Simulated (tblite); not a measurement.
Settings test, tblite on GaAs

Simulated with tblite 0.8.0. This is a test of settings. The cell began as a measured structure and was relaxed with r2SCAN in plane waves (unnamed code). All runs are without spin polarisation.

The symmetry is F-43m (No. 216, cubic); a = 5.666 Å in the conventional setting, 22.74 Å³ an atom. Ga has 4 As at 2.45 Å; As has 4 Ga at 2.45 Å.

The base run uses GFN1-xTB on a cluster of 64 atoms.

```python
import json
from ase import Atoms
from ase.build import make_supercell
from ase.units import Bohr, GPa, Hartree
from tblite.interface import Calculator

atoms = Atoms(['Ga', 'As'],
              cell=[[0.0, 2.83308319, 2.83308319], [2.83308319, 0.0, 2.83308319], [2.83308319, 2.83308319, 0.0]],
              scaled_positions=[[0.0, 0.0, 0.0], [0.25, 0.25, 0.25]],
              pbc=True)
cluster = make_supercell(atoms, [[-2, 2, 2], [-2, -2, 2], [2, -2, 2]])
calc = Calculator('GFN1-xTB', cluster.numbers, cluster.positions / Bohr, lattice=cluster.cell[:] / Bohr, periodic=cluster.pbc)
calc.set('temperature', 0.02 / Hartree)
calc.set('max-iter', 150)
res = calc.singlepoint()
levels = res.get('orbital-energies') * Hartree
nv = round(res.get('orbital-occupations').sum() / 2)
cells = len(cluster) // len(atoms)
out = {'energy_per_cell': res.get('energy') * Hartree / cells, 'homo': levels[nv - 1], 'lumo': levels[nv],
       'stress': (-res.get('virial') * Hartree / cluster.get_volume() / GPa).tolist(), 'charges': res.get('charges')[:len(atoms)].tolist(), 'electrons': 2 * nv / cells}
json.dump(out, open('results.json', 'w'))
for key, value in out.items():
    print(key, value)
```

Command: `python run.py`. It took 4.9 s on 1 thread of Arm Neoverse V2 (shared host), peak memory 0.14 GiB.

It converged with a gap of 0.59 eV and a pressure of 3.23 GPa (positive in compression). xTB was fitted to molecules, so gaps, charges and pressures of solids can be far off.

Each further run moved one setting: mixer-damping (damping of the charge mixer); temperature (electronic temperature in eV); accuracy (scale of the thresholds); cluster (size of the cluster in conventional cells). Changes are from the base run, which isn't itself converged in every setting; energies of another Hamiltonian, functional, basis or charge aren't compared, and those at a high electronic temperature are mostly its entropy term.

```tsv
setting	how it ended	gap change (eV)	energy change (meV/atom)	pressure change (GPa)	time (s)
mixer-damping = 0.1	converged	0.00	0.0	0.00	4.5
temperature = 0.1	converged	0.01	-0.6	0.30	4.8
accuracy = 10.0	converged	0.00	0.0	0.00	4.6
mixer-damping = 1.0 (poor on purpose)	converged	0.00	0.0	0.00	5
cluster = 1x1x1 (poor on purpose)	converged	-0.57	1248.3	22.13	0.99
```

mixer-damping = 0.1 changes nothing that matters here. accuracy = 10.0 changes nothing that matters here. mixer-damping = 1.0 changes nothing that matters here.

The runs are scalar-relativistic, without spin-orbit coupling.
